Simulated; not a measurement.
Crystal: InTe.

```
Te In
1.0
     0.00000    3.08000    3.08000
     3.08000    0.00000    3.08000
     3.08000    3.08000    0.00000
Te In
1 1
Direct
  0.50000 0.50000 0.50000
  0.00000 0.00000 0.00000
```

```yaml
Program: an electronic-structure code
Task: relaxation of cell and atoms
Functional: BLYP
Dispersion: D3(BJ)
Potentials_or_basis: built-in PAW
Cutoff: "420 eV (not typed: the program's choice for these potentials)"
k_mesh: 8 × 8 × 8
Occupations: fermi-dirac, width 0.05 eV
Spin: no spin polarisation
```

At the start: volume 29.22 Å³/atom.

Problem. Where does the relaxation end?

Solution. It ends after 4 steps and the volume is 30.23 Å³/atom (+3.5 %); space group Fm-3m (No. 225, to 0.05 Å).

The path:
```
step  energy change (eV)  largest force (eV/Å)  volume (Å³)
   1              0.0000                0.0000        58.44
   2             -0.0080                0.0000        61.10
   3             -0.0091                0.0000        60.47
   4             -0.0095                0.0000        60.47
```

Final structure:
```
Te In
1.0
     0.00000    3.11527    3.11527
     3.11527    0.00000    3.11527
     3.11527    3.11527    0.00000
Te In
1 1
Direct
  0.50000 0.50000 0.50000
  0.00000 0.00000 0.00000
```

Caveat: the plane-wave basis is chosen anew once the cell has moved, so the energies of steps on either side of that aren't comparable; the PAW data sets come from PBE, with cores solved anew for the run's functional, which leaves a small shift of forces and pressure.

The BLYP+D3(BJ) cell relaxation behind this (2 atoms in its input) took 3.9 s on 2 threads of Arm Neoverse V1, with a peak memory of 0.36 GiB. The command was `dft run input.yaml --threads 2 --pin off --max-ram 5632MiB --backend cpu --events-out ev --progress --plain --runs-dir out`. The host was shared, and the program was a development build.
